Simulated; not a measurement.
# LuPO4: which input changes reach the field gradients?

Cell: a structure deposited in the COD (listed for 873 K), atoms as given.

Space group I4_1/amd:1 (No. 141); a = 6.8132, c = 5.9814 Å.

```csv
site,Wyckoff,site symmetry,x,y,z
Lu,4a,-4m2,0.0000,0.5000,0.2500
P,4b,-4m2,0.0000,0.0000,0.5000
O,16h,.m.,0.0000,0.1772,0.3425
```

One atom of each set is listed; the run and its k-mesh use a cell of 12 atoms with edges of 5.67, 5.67, 5.67 Å.

Reference run. Computed with an electronic-structure code: DFT, PBE, plane waves and PAW, scalar-relativistic, 420 eV cutoff, Γ-centred 5×5×5 k-points, Fermi–Dirac smearing 0.02 eV.

It gives V_zz (10²¹ V/m²) O 8.77 (η 0.29), Lu -2.05 (η 0.00), P -0.34 (η 0.00). Each of these runs changes the input as listed (caps on SCF iterations aside):

A. kpoints.mp_grid.shift: not typed → [0.5, 0.5, 0.5]; kpoints.mp_grid.grid: [5, 5, 5] → [2, 2, 2]; basis.ecutrho_ratio: not typed → 12
B. scf.occupations.width: 0.02 → not typed; scf.occupations.method: fermi_dirac → tetrahedron_uncorrected

Q: Which of these changes matter for the gradients?

A: 

```json
{"run": "A", "O V_zz (η)": "8.76 (0.28)", "Lu V_zz (η)": "-1.95 (0.00)", "P V_zz (η)": "-0.30 (0.00)", "largest change of a gradient tensor, all atoms": "0.10", "note": "converged; mesh coarser than the reference's"}
{"run": "B", "O V_zz (η)": "8.77 (0.29)", "Lu V_zz (η)": "-2.05 (0.00)", "P V_zz (η)": "-0.34 (0.00)", "largest change of a gradient tensor, all atoms": "0.00", "note": "converged"}
```

Run A moves them most, on Lu (V_zz from -2.05 to -1.95); against its own size the tensor moves most on P among sites above 0.3 (by 0.04, V_zz from -0.34 to -0.30).

Run A changes kpoints.mp_grid.shift, kpoints.mp_grid.grid, basis.ecutrho_ratio together, so the table can't tell their shares apart.

On the reference run: The calculated pressure of 6 GPa (PBE) comes partly from the unrelaxed atoms: it is 3.3 GPa once they are relaxed in the same cell. The largest force is 1.1 eV/Å, so the atoms aren't at the calculated equilibrium and relaxing them would move these values. Without spin–orbit coupling the gradients at and beside Lu can be off by some per cent, at some sites by more.

Timing: 4 timed runs behind this (inputs of 12 atoms) needed 8 to 54 s of wall time each, on one thread of Arm Neoverse V1. Launch command: `dft run input.yaml --threads 1 --pin off --max-ram 2560MiB --backend cpu --events-out ev --progress --plain --runs-dir out`. The hosts were shared, so the times are rough. The program was a development build.
